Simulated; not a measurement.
FeO:

```
Fe O
1.0
    -1.60210    1.60210    2.08339
     1.60210   -1.60210    2.08339
     1.60210    1.60210   -2.08339
Fe O
1 1
Direct
  0.00000 0.00000 0.00000
  0.50000 0.50000 0.00000
```

The cell comes from a database or a generator and needn't be the stable form of this composition.

Base run:

```yaml
Program: an electronic-structure code
Functional: PBEsol
Potentials_or_basis: built-in PAW
Cutoff: "420 eV (not typed: the program's choice for these potentials)"
k_mesh: 10 × 10 × 10
Occupations: fermi-dirac, width 0.05 eV
Spin: collinear spin, ferromagnetic start
Starting_moments: "[1.5, 0.0] μB"
Fixed_moment: 1.5 μB
```

Its results: pressure -34.3 GPa; site moments Fe +1.40; O -0.01 μB.

Task: After a change of settings the same cell gave: pressure -31.1 GPa; site moments Fe +2.04; O -0.01 μB. Which change was it?
A. fixed moment from 1.5 μB to 6 μB; moments at the start from [1.5, 0.0] to [6.0, 0.0]
B. fixed moment from 1.5 μB to 0.8 μB; moments at the start from [1.5, 0.0] to [0.8, 0.0]
C. fixed moment from 1.5 μB to 2.2 μB; moments at the start from [1.5, 0.0] to [2.2, 0.0]
D. fixed moment from 1.5 μB to 4.5 μB; moments at the start from [1.5, 0.0] to [4.5, 0.0]

Result: C.

Caveats: the pressure on the cell as given is tens of GPa; the total moment is fixed, so each spin has its own Fermi level; a cell with one magnetic atom can't hold antiferromagnetic order, which such compounds often take; the PAW data sets come from PBE, with cores solved anew for the run's functional, which leaves a small shift of forces and pressure; the thresholds are loose for stress.

Cost: 7 timed runs behind this (PBEsol single point; inputs of 2 atoms) took 3.4 to 10 s of wall time each (median 4.5 s), on 2 threads of Arm Neoverse V1. Launch command: `dft run input.yaml --threads 2 --pin off --max-ram 5632MiB --backend cpu --events-out ev --progress --plain --runs-dir out`. The hosts were shared with other jobs. The program was a development build.
